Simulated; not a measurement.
Ti3Ga: energy from the work of forces and stress

```
CELL_PARAMETERS angstrom
-1.95199 1.95199 4.26365
1.95199 -1.95199 4.26365
1.95199 1.95199 -4.26365
ATOMIC_POSITIONS crystal
Ti 0.75000 0.25000 0.50000
Ti 0.25000 0.75000 0.50000
Ti 0.50000 0.50000 0.00000
Ga 0.00000 0.00000 0.00000
```

These are results of an electronic-structure code, DFT r2SCAN, scalar-relativistic, plane waves, PAW, not measurements.

Plane waves to 500 eV, a k mesh through Γ of 16×16×16 on the computed 4-atom cell and Gaussian smearing (0.10 eV); no spin polarisation.

At the start the stress (GPa, compression positive, xx yy zz yz xz xy) is -0.24 -0.24 0.13 0.00 0.00 0.00 and all forces are under 0.005 eV/Å. Each variant moves atoms by u and then strains the cell by ε, so an atom ends at (r + u)(1 + ε); shears are tensor components, each standing twice in ε. The starting volume is 64.98 Å³.

Variant 1: strain (xx yy zz yz xz xy, %) 0.72 0.72 -5.28 0.00 0.00 0.00. There the stress is 2.69 2.69 9.44 0.00 0.00 0.00 GPa.

Variant 2: strain (xx yy zz yz xz xy, %) 3.71 3.71 2.21 0.00 0.00 0.00. There the stress is -10.53 -10.53 -8.50 0.00 0.00 0.00 GPa.

Q: Estimate each change of free energy from forces and stresses by the trapezoid rule along the path (r + tu)(1 + tε), t from 0 to 1, and compare with the computed change.

A: The derivative of the energy along the path is −F·u(1 + tε) for the atoms and −V σ(1 + tε)⁻¹ : ε for the cell, with F, σ and V taken at t (σ positive in compression; 1 eV/Å³ = 160.2 GPa). Averaging t = 0 and t = 1 gives, in meV per atom:
```
variant work on atoms work on cell sum computed
      1            0.0          24.3  24.3      23.8
      2            0.0          52.9  52.9      55.3
```

The rule is exact for a quadratic energy surface and overshoots a term ct³ by c/2, so the difference between the last two columns measures the net anharmonic part along the path (terms of opposite sign can cancel, and the finite basis adds a little): 2 to 4 % here.

Timing: 3 timed runs behind this (r2SCAN single point; inputs of 4 atoms) needed 69 to 77 s of wall time each, on one thread (processor not recorded). The program was a development build.
